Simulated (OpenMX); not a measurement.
# Cu (Fm-3m) in OpenMX: further runs

The runs below take Cu through single point, with PBE.

Program: OpenMX 3.8.5. These are calculated values, not measurements. Logs are shortened: lines on timing, memory, paths and dates and some standing lists are left out, and cuts for length are marked.

## 1. The crystal as given

The structure is cubic, space group Fm-3m (No. 225). The conventional cell has a = 3.566 Å, b = 3.566 Å, c = 3.566 Å, α = 90.00°, β = 90.00°, γ = 90.00°. Cu (site symmetry m-3m) is surrounded by 12 Cu at 2.52 Å.

## 2. Single point, PBE

Contents of Cu.dat:

```
System.CurrrentDirectory             ./
System.Name                          Cu
DATA.PATH                            ./DFT_DATA13
level.of.stdout                      1
level.of.fileout                     0
Species.Number                       1
<Definition.of.Atomic.Species
  Cu  Cu6.0H-s3p2d2          Cu_PBE13H
Definition.of.Atomic.Species>

Atoms.Number                         1
Atoms.SpeciesAndCoordinates.Unit     FRAC
<Atoms.SpeciesAndCoordinates
    1  Cu    0.0000000000    0.0000000000    0.0000000000   9.500  9.500
Atoms.SpeciesAndCoordinates>

Atoms.UnitVectors.Unit               Ang
<Atoms.UnitVectors
     0.0000000000    1.7830713297    1.7830713297
     1.7830713297    0.0000000000    1.7830713297
     1.7830713297    1.7830713297    0.0000000000
Atoms.UnitVectors>

scf.XcType                           GGA-PBE
scf.SpinPolarization                 off
scf.ElectronicTemperature            580.226
scf.energycutoff                     500.0
scf.maxIter                          100
scf.EigenvalueSolver                 band
scf.Kgrid                            9 9 9
scf.Mixing.Type                      rmm-diisk
scf.Init.Mixing.Weight               0.05
scf.Min.Mixing.Weight                0.001
scf.Max.Mixing.Weight                0.3
scf.Mixing.History                   25
scf.Mixing.StartPulay                8
scf.criterion                        1.0e-8
scf.stress.tensor                    on
MD.Type                              nomd
```

Potentials or basis: OpenMX 2013 PBE set, Cu6.0H-s3p2d2, grid cutoff 500 Ry.

Command:

```console
openmx Cu.dat -nt 1 > Cu.std
```

Cu.out:

```text
Required cutoff energy (Ryd) for 3D-grids = 500.0000
      Used cutoff energy (Ryd) for 3D-grids = 511.1425, 511.1425, 511.1425
  Num. of grids of a-, b-, and c-axes = 28, 28, 28

  Num.Grid1.    28
  Num.Grid2.    28
  Num.Grid3.    28

  Cell_Volume =     76.512546050237 (Bohr^3)
  GridVol     =      0.003485447615 (Bohr^3)
  Cell vectors (bohr) of the grid cell (gtv)
    gtv_a =  0.000000000000,  0.120339865401,  0.120339865401
    gtv_b =  0.120339865401,  0.000000000000,  0.120339865401
    gtv_c =  0.120339865401,  0.120339865401,  0.000000000000
    |gtv_a| =  0.170186269744
    |gtv_b| =  0.170186269744
    |gtv_c| =  0.170186269744

***********************************************************

***********************************************************
                  SCF history at MD= 1
***********************************************************

   SCF=   1  NormRD=  1.000000000000  Uele= -29.482906685552
   SCF=   2  NormRD=  0.554010304130  Uele= -29.418248383127
   SCF=   3  NormRD=  0.469912098047  Uele= -29.342931003709
   SCF=   4  NormRD=  0.302738646853  Uele= -29.134477892694
   SCF=   5  NormRD=  0.221289001422  Uele= -29.085855800988
   SCF=   6  NormRD=  0.154025380823  Uele= -29.079369186082
   SCF=   7  NormRD=  0.106948294922  Uele= -29.075572918782
   SCF=   8  NormRD=  0.074256819197  Uele= -29.072973572778
   SCF=   9  NormRD=  0.000472985285  Uele= -29.067195468373
   SCF=  10  NormRD=  0.000081138466  Uele= -29.067207484847
   SCF=  11  NormRD=  0.000003929229  Uele= -29.067258581081
   SCF=  12  NormRD=  0.000000062196  Uele= -29.067256176783
   SCF=  13  NormRD=  0.000000004841  Uele= -29.067256138928
   SCF=  14  NormRD=  0.000000000029  Uele= -29.067256136000

***********************************************************
        Total energy (Hartree) at MD = 1
***********************************************************

  Uele.        -29.067256136000

  Ukin.        114.339154349859
  UH0.       -2069.473091182909
  UH1.           0.001756679421
  Una.        -116.489268662107
  Unl.          -2.075595926667
  Uxc0.        -10.833120200979
  Uxc1.        -10.833120200979
  Ucore.      1897.651373171022
  Uhub.          0.000000000000
  Ucs.           0.000000000000
  Uzs.           0.000000000000
  Uzo.           0.000000000000
  Uef.           0.000000000000
  UvdW           0.000000000000
  Utot.       -197.711911973339

  Note:

  Utot = Ukin+UH0+UH1+Una+Unl+Uxc0+Uxc1+Ucore+Uhub+Ucs+Uzs+Uzo+Uef+UvdW

  Uene:   band energy
  Ukin:   kinetic energy
  UH0:    electric part of screened Coulomb energy
  UH1:    difference electron-electron Coulomb energy
  Una:    neutral atom potential energy
  Unl:    non-local potential energy
  Uxc0:   exchange-correlation energy for alpha spin
  Uxc1:   exchange-correlation energy for beta spin
  Ucore:  core-core Coulomb energy
  Uhub:   LDA+U energy
  Ucs:    constraint energy for spin orientation
  Uzs:    Zeeman term for spin magnetic moment
  Uzo:    Zeeman term for orbital magnetic moment
  Uef:    electric energy by electric field
  UvdW:   semi-empirical vdW energy

  (see also PRB 72, 045121(2005) for the energy contributions)

  Chemical potential (Hartree)      -0.208359978555

***********************************************************
           Eigenvalues (Hartree) of SCF KS-eq.
***********************************************************

   Chemical Potential (Hatree) =  -0.20835997855499
   Number of States            =  19.00000000000007
   Eigenvalues
              Up-spin           Down-spin

   kloop=0
   k1=  -0.44444 k2=  -0.44445 k3=  -0.44444

    1   -4.35375863039314  -4.35375863039314
    2   -2.79172653157982  -2.79172653157982
    3   -2.78820722371998  -2.78820722371998
    4   -2.78820716826962  -2.78820716826962
    5   -0.41141555133770  -0.41141555133770
    6   -0.33101821281118  -0.33101821281118
    7   -0.33101818653732  -0.33101818653732
    8   -0.27604525788304  -0.27604525788304
    9   -0.27604513890075  -0.27604513890075
   10   -0.26973342495649  -0.26973342495649
   11   -0.03312980090591  -0.03312980090591
   12    0.95348814538435   0.95348814538435
   13    0.95350451294950   0.95350451294950
   14    1.13307757947844   1.13307757947844
   15    1.13309772136962   1.13309772136962
   16    1.45072565376627   1.45072565376627
   [... 3 higher levels ...]

   kloop=1
   k1=  -0.44444 k2=  -0.44445 k3=  -0.33333

    1   -4.35365919111262  -4.35365919111262
    2   -2.79160016452507  -2.79160016452507
    3   -2.78862874727423  -2.78862874727423
    4   -2.78849046493771  -2.78849046493771
    5   -0.40643951281285  -0.40643951281285
    6   -0.33660095338685  -0.33660095338685
    7   -0.32398417813021  -0.32398417813021
    8   -0.32173375240783  -0.32173375240783
    9   -0.27476454023948  -0.27476454023948
   10   -0.24277842508770  -0.24277842508770
   11    0.01895041702400   0.01895041702400
   12    0.58073898410618   0.58073898410618
   13    0.64649687112392   0.64649687112392
   14    0.75867931589060   0.75867931589060
   15    1.95087494683874   1.95087494683874
   16    2.11449233972460   2.11449233972460
   [... 3 higher levels ...]

   [... 362 further k-points ...]

   kloop=364
   k1=   0.00000 k2=  -0.00000 k3=   0.00000

    1   -4.35483787860175  -4.35483787860175
    2   -2.78807707672593  -2.78807707672593
    3   -2.78807702427768  -2.78807702427768
    4   -2.78801250533715  -2.78801250533715
    5   -0.56655489171590  -0.56655489171590
    6   -0.33002071585641  -0.33002071585641
    7   -0.32867520676908  -0.32867520676908
    8   -0.32867515524034  -0.32867515524034
    9   -0.29718047005210  -0.29718047005210
   10   -0.29718039353640  -0.29718039353640
   11    1.37303940935527   1.37303940935527
   12    1.37303945419213   1.37303945419213
   13    1.37332963744395   1.37332963744395
   14    1.52461402017605   1.52461402017605
   15    1.52523689842253   1.52523689842253
   16    1.52523693851220   1.52523693851220
   [... 3 higher levels ...]

***********************************************************
                   Mulliken populations
***********************************************************

  Total spin moment (muB)   0.000000000

                    Up spin      Down spin     Sum           Diff
      1   Cu      9.500000000  9.500000000  19.000000000   0.000000000

 Sum of MulP: up   =     9.50000 down          =     9.50000
              total=    19.00000 ideal(neutral)=    19.00000

  Decomposed Mulliken populations

    1   Cu          Up spin      Down spin     Sum           Diff
            multiple
  s           0    0.998009074  0.998009074   1.996018148   0.000000000
   sum over m      0.998009074  0.998009074   1.996018148   0.000000000
  s           1    0.388300768  0.388300768   0.776601537   0.000000000
   sum over m      0.388300768  0.388300768   0.776601537   0.000000000
  s           2   -0.009366692 -0.009366692  -0.018733385   0.000000000
   sum over m     -0.009366692 -0.009366692  -0.018733385   0.000000000
   sum over m+mul  1.376943150  1.376943150   2.753886300   0.000000000
  px          0    0.995558117  0.995558117   1.991116234   0.000000000
  py          0    0.995558113  0.995558113   1.991116225   0.000000000
  pz          0    0.995558135  0.995558135   1.991116269   0.000000000
   sum over m      2.986674364  2.986674364   5.973348728   0.000000000
  px          1    0.129671711  0.129671711   0.259343422   0.000000000
  py          1    0.129671141  0.129671141   0.259342282   0.000000000
  pz          1    0.129671563  0.129671563   0.259343125   0.000000000
   sum over m      0.389014415  0.389014415   0.778028830   0.000000000
   sum over m+mul  3.375688779  3.375688779   6.751377558   0.000000000
  d3z^2-r^2   0    0.952555032  0.952555032   1.905110063   0.000000000
  dx^2-y^2    0    0.952555005  0.952555005   1.905110010   0.000000000
  dxy         0    0.939159239  0.939159239   1.878318478   0.000000000
  dxz         0    0.939159689  0.939159689   1.878319377   0.000000000
  dyz         0    0.939159686  0.939159686   1.878319372   0.000000000
   sum over m      4.722588650  4.722588650   9.445177301   0.000000000
  d3z^2-r^2   1    0.006416405  0.006416405   0.012832811   0.000000000
  dx^2-y^2    1    0.006416450  0.006416450   0.012832900   0.000000000
  dxy         1    0.003982145  0.003982145   0.007964290   0.000000000
  dxz         1    0.003982258  0.003982258   0.007964517   0.000000000
  dyz         1    0.003982162  0.003982162   0.007964324   0.000000000
   sum over m      0.024779421  0.024779421   0.049558841   0.000000000
   sum over m+mul  4.747368071  4.747368071   9.494736142   0.000000000

***********************************************************
       xyz-coordinates (Ang) and forces (Hartree/Bohr)
***********************************************************

<coordinates.forces
  1
    1    Cu     0.00000   0.00000   0.00000  -0.000000000004  0.000000000000  0.000000000000
coordinates.forces>

***********************************************************
       Fractional coordinates of the final structure
***********************************************************

     1     Cu     0.00000000000000   0.00000000000000   0.00000000000000
```

Run time: 34 s. Hardware: 1 thread of Arm Neoverse V1, shared host; peak memory 0.45 GiB.

Results:

```
Free energy            : -5380.0166 eV
Pressure               : 11.9 GPa
Band gap on the k mesh : none (metal or under the smearing width)
```

Caveat: the basis of atomic orbitals isn't converged, which shifts pressures, moduli and gaps.

## 3. Single point, PBE

This run uses another cell than the first one, of 11.81 Å³/atom, 1.042 times its volume.

Edit Cu.dat of step 2 so:

```diff
@@ -18,5 +18,5 @@
 <Atoms.UnitVectors
-     0.0000000000    1.7830713297    1.7830713297
-     1.7830713297    0.0000000000    1.7830713297
-     1.7830713297    1.7830713297    0.0000000000
+     0.0000000000    1.8075000000    1.8075000000
+     1.8075000000    0.0000000000    1.8075000000
+     1.8075000000    1.8075000000    0.0000000000
 Atoms.UnitVectors>
```

Potentials or basis: OpenMX 2013 PBE set, Cu6.0H-s3p2d2, grid cutoff 500 Ry.

Command:

```console
openmx Cu.dat -nt 1 > Cu.std
```

Cu.out:

```text
Required cutoff energy (Ryd) for 3D-grids = 500.0000
      Used cutoff energy (Ryd) for 3D-grids = 497.4195, 497.4195, 497.4195
  Num. of grids of a-, b-, and c-axes = 28, 28, 28

  Num.Grid1.    28
  Num.Grid2.    28
  Num.Grid3.    28

  Cell_Volume =     79.700568807819 (Bohr^3)
  GridVol     =      0.003630674599 (Bohr^3)
  Cell vectors (bohr) of the grid cell (gtv)
    gtv_a =  0.000000000000,  0.121988561584,  0.121988561584
    gtv_b =  0.121988561584,  0.000000000000,  0.121988561584
    gtv_c =  0.121988561584,  0.121988561584,  0.000000000000
    |gtv_a| =  0.172517878247
    |gtv_b| =  0.172517878247
    |gtv_c| =  0.172517878247

***********************************************************

[... 167 lines left out ...]
  py          1    0.128997759  0.128997759   0.257995518   0.000000000
  pz          1    0.128998261  0.128998261   0.257996523   0.000000000
   sum over m      0.386994392  0.386994392   0.773988784   0.000000000
   sum over m+mul  3.374074624  3.374074624   6.748149249   0.000000000
  d3z^2-r^2   0    0.954149223  0.954149223   1.908298447   0.000000000
  dx^2-y^2    0    0.954149231  0.954149231   1.908298462   0.000000000
  dxy         0    0.939804283  0.939804283   1.879608566   0.000000000
  dxz         0    0.939804749  0.939804749   1.879609499   0.000000000
  dyz         0    0.939804743  0.939804743   1.879609486   0.000000000
   sum over m      4.727712230  4.727712230   9.455424459   0.000000000
  d3z^2-r^2   1    0.005989620  0.005989620   0.011979239   0.000000000
  dx^2-y^2    1    0.005989579  0.005989579   0.011979158   0.000000000
  dxy         1    0.003993864  0.003993864   0.007987728   0.000000000
  dxz         1    0.003993979  0.003993979   0.007987958   0.000000000
  dyz         1    0.003993880  0.003993880   0.007987759   0.000000000
   sum over m      0.023960921  0.023960921   0.047921843   0.000000000
   sum over m+mul  4.751673151  4.751673151   9.503346302   0.000000000

***********************************************************
       xyz-coordinates (Ang) and forces (Hartree/Bohr)
***********************************************************

<coordinates.forces
  1
    1    Cu     0.00000   0.00000   0.00000  -0.000000000001  0.000000000000 -0.000000000000
coordinates.forces>

***********************************************************
       Fractional coordinates of the final structure
***********************************************************

     1     Cu     0.00000000000000   0.00000000000000   0.00000000000000
```

Wall time 33 s (1 thread of Arm Neoverse V1, shared host); peak memory 0.44 GiB.

What came out:

```yaml
Free_energy: -5380.0395 eV
Pressure: 4.4 GPa
Band_gap_on_the_k_mesh: none (metal or under the smearing width)
```

Levels at points of the mesh, in eV from the Fermi level:
```csv
k point,band 7,band 8,band 9,band 10,band 11,band 12
"(0.00, 0.00, 0.00)",-3.18,-3.18,-2.38,-2.38,40.08,40.08
```

Caveat: the basis of atomic orbitals isn't converged, which shifts pressures, moduli and gaps.

## 4. Single point, PBE

This run uses another cell than the first one, of 12.28 Å³/atom, 1.083 times its volume.

Edit Cu.dat of step 3 so:

```diff
@@ -18,5 +18,5 @@
 <Atoms.UnitVectors
-     0.0000000000    1.8075000000    1.8075000000
-     1.8075000000    0.0000000000    1.8075000000
-     1.8075000000    1.8075000000    0.0000000000
+     0.0000000000    1.8312856224    1.8312856224
+     1.8312856224    0.0000000000    1.8312856224
+     1.8312856224    1.8312856224    0.0000000000
 Atoms.UnitVectors>
```

Command:

```console
openmx Cu.dat -nt 1 > Cu.std
```

Wall time 33 s (1 thread of Arm Neoverse V1, shared host); peak memory 0.43 GiB.

Results (log left out):

```
Free energy            : -5380.0450 eV
Pressure               : -1.0 GPa
Band gap on the k mesh : none (metal or under the smearing width)
```

Levels at points of the mesh, in eV from the Fermi level:
```csv
k point,band 5,band 6,band 7,band 8,band 9,band 10,band 11,band 12,band 13,band 14
"(0.00, 0.00, 0.00)",-9.17,-3.13,-3.09,-3.09,-2.34,-2.34,36.46,36.47,36.47,36.96
```

Caveat: the basis of atomic orbitals isn't converged, which shifts pressures, moduli and gaps.

## 5. Single point, PBE

This run uses another cell than the first one, of 12.76 Å³/atom, 1.125 times its volume.

Edit Cu.dat of step 4 so:

```diff
@@ -18,5 +18,5 @@
 <Atoms.UnitVectors
-     0.0000000000    1.8312856224    1.8312856224
-     1.8312856224    0.0000000000    1.8312856224
-     1.8312856224    1.8312856224    0.0000000000
+     0.0000000000    1.8544689142    1.8544689142
+     1.8544689142    0.0000000000    1.8544689142
+     1.8544689142    1.8544689142    0.0000000000
 Atoms.UnitVectors>
```

Command:

```console
openmx Cu.dat -nt 1 > Cu.std
```

Run time: 28 s. Hardware: 1 thread of Arm Neoverse V1, shared host; peak memory 0.41 GiB.

Results (log left out):

* Free energy: -5380.0360 eV
* Pressure: -4.6 GPa
* Band gap on the k mesh: none (metal or under the smearing width)

Levels at points of the mesh, in eV from the Fermi level:
```
           k point  band 7  band 8  band 9  band 10  band 11  band 12
(0.00, 0.00, 0.00)   -3.02   -3.02   -2.32    -2.32    33.98    34.00
```

Caveat: the basis of atomic orbitals isn't converged, which shifts pressures, moduli and gaps.

## 6. The runs side by side

| cell | gap on the mesh (eV) | pressure (GPa) |
| --- | --- | --- |
| Fm-3m, 11.34 Å³/atom | none | 11.9 |
| Fm-3m, 11.81 Å³/atom | none | 4.4 |
| Fm-3m, 12.28 Å³/atom | none | -1.0 |
| Fm-3m, 12.76 Å³/atom | none | -4.6 |

Alike in all rows: task single point; level PBE; potentials or basis OpenMX 2013 PBE set, Cu6.0H-s3p2d2, grid cutoff 500 Ry; no spin polarisation; k mesh 9 × 9 × 9; smearing fermi-dirac 0.05 eV.

Caveats: the basis of atomic orbitals isn't converged, which shifts pressures, moduli and gaps.

Absolute energies hang on the potentials; compare differences alone.
